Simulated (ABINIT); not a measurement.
The system is TiAu.

```xyz
2
Lattice="2.9865 0.0000 0.0000 -1.4932 2.5864 0.0000 0.0000 0.0000 4.5540" Properties=species:S:1:pos:R:3 pbc="T T T"
Au    0.0000    1.7242    2.2770
Ti    0.0000    0.0000    0.0000
```

Measurements of this composition are mostly on another form, of space group No. 51.

| Quantity | Value |
| --- | --- |
| Program | ABINIT 10.8.3 (patched build) |
| Task | single point |
| Functional | PBE |
| Potentials or basis | JTH PAW PBE v2.0 |
| Cutoff | 544 eV |
| k mesh | 10 × 10 × 6 |
| Occupations | fermi-dirac, width 0.05 eV |
| Spin | no spin polarisation |

On this cell: pressure -1.0 GPa; largest force under 0.003 eV/Å; band gap on the k mesh none (metal or under the smearing width).

The same run follows on a disturbed copy (atoms moved at random, drawn with an rms of 0.05 Å):

```
Au Ti
1.0
     2.98648    0.00000    0.00000
    -1.49324    2.58636    0.00000
     0.00000    0.00000    4.55402
Au Ti
1 1
Direct
  0.32064 0.65722 0.50385
  0.01452 0.01342 0.99395
```

Question: What does the disturbed cell give?

Answer: The energy (extrapolated to zero smearing) moves by +6.2 meV/atom; pressure -0.8 GPa; largest force 0.306 eV/Å; band gap on the k mesh none (metal or under the smearing width).

Forces on the atoms (eV/Å):
```
Au   0.093  0.132 -0.259
Ti  -0.093 -0.132  0.259
```

Stress tensor (GPa, compression positive):
```
-1.54 -0.68 -0.07
-0.68  0.09 -0.13
-0.07 -0.13 -1.00
```

Run times: of two timed runs behind this (PBE single point; inputs of 2 atoms), the shorter took 35 s of wall time and the longer 3.4 min, on one thread of AMD EPYC 9R45 (Zen 5). Launch command: `abinit run.abi > log 2>&1`. The hosts were shared with other jobs, which can slow a run.
